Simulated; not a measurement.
## Computed properties of RbO

```
CELL_PARAMETERS angstrom
-2.10050 2.99150 3.53750
2.10050 -2.99150 3.53750
2.10050 2.99150 -3.53750
ATOMIC_POSITIONS crystal
Rb 0.25000 0.25000 0.00000
Rb 0.75000 0.75000 0.00000
O 0.62500 0.00000 0.62500
O 0.37500 0.00000 0.37500
```

Atom numbers follow the list: Rb1, Rb2, O3, O4.

The conventional cell has a = 4.201 Å, b = 5.983 Å, c = 7.075 Å, α = 90.00°, β = 90.00°, γ = 90.00°. Around Rb (atom 1) lie 6 O at 2.85 to 2.86 Å. O (atom 3) is surrounded by 1 O at 1.50 Å.

The cell is COD entry 9008990, as deposited and not checked against the literature; nothing was relaxed. Its inner coordinates are ideal values, not refined ones.

Methods: DFT, PBE, all-electron LAPW, scalar-relativistic; DFT, PBE, PAW with the program's default frozen-core files, scalar-relativistic.

For LAPW: a Γ-centred 5×7×7 k mesh, Fermi–Dirac smearing of 0.01 eV, basis error target 1 meV/atom, no spin polarisation; this mesh doesn't keep the crystal's whole symmetry, which leaves small spurious terms. PAW takes a cutoff of 420 eV at this cell. The runs share mesh, smearing and spin set-up. Values come from LAPW unless marked.

- Smallest direct gap on the path: 1.86 eV
- Pressure at this cell: 1.25 GPa
- Löwdin charges (with 0.28 e of the cell spilling out of the atomic basis, so their sizes and signs hang on that basis): Rb1 0.86, O3 -0.72 e
- Band gap: 1.78 eV, indirect from Γ to the line Γ–Y0 (0.429, -0.429, 0.429)
- Largest force: 0.0137 Ry/bohr on O3
- Volume per atom: 22.23 Å³

Task: Predict this quantity. Stress xx, yy, zz (compression positive).

Result: 0.68, 2.26, 0.80 GPa.

Task: Give the computed value. Bader charges (from the PAW run).

Result: Rb1 +0.80, O3 -0.80 e.

Timing: of two timed runs behind this (inputs of 4 atoms), the shorter needed 31 s of wall time and the longer 4.5 min, on one thread (processor not recorded). The program was a development build.
